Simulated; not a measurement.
# Zr: changes ranked by their effect on the pressure

```xyz
1
Lattice="-1.7908 1.7908 1.7908 1.7908 -1.7908 1.7908 1.7908 1.7908 -1.7908" Properties=species:S:1:pos:R:3 pbc="T T T"
Zr    0.0000    0.0000    0.0000
```

Structure from Materials Project entry mp-41 (possibly hypothetical), not relaxed further.

All numbers below come from an electronic-structure code, DFT, r2SCAN, all-electron LAPW, scalar-relativistic.

Numerical set-up: a Γ-centred 13×13×13 k mesh, Fermi–Dirac smearing of 0.05 eV, basis error target 0.25 meV/atom, no spin polarisation.

In this reference run the pressure is -0.1 GPa (positive in compression). Each change below is made alone, on the same k mesh, with fractional coordinates held unless an atom is moved; x, y and z are the Cartesian axes.

Q: One change shifts the pressure by -0.5 GPa. Which?
A. volume scaled by 0.98
B. functional pbesol
C. functional pbe
D. xy engineering shear strain of -4 %
E. functional lda
F. no relativity

A: C. The others give: functional pbesol, -4.4 GPa; no relativity, -0.8 GPa; functional lda, -7.2 GPa; xy engineering shear strain of -4 %, 0.0 GPa; volume scaled by 0.98, +1.8 GPa.

Cost: 7 timed runs behind this took 8.7 to 33 s of wall time each (median 11 s), on one thread of Arm Neoverse V1 (where recorded). Launch command of the longest: `dft run input.yaml --threads 1 --pin off --max-ram 2048MiB --backend cpu --events-out ev --progress --plain --runs-dir out`. Some hosts were shared, so the times are rough. The program was a development build.
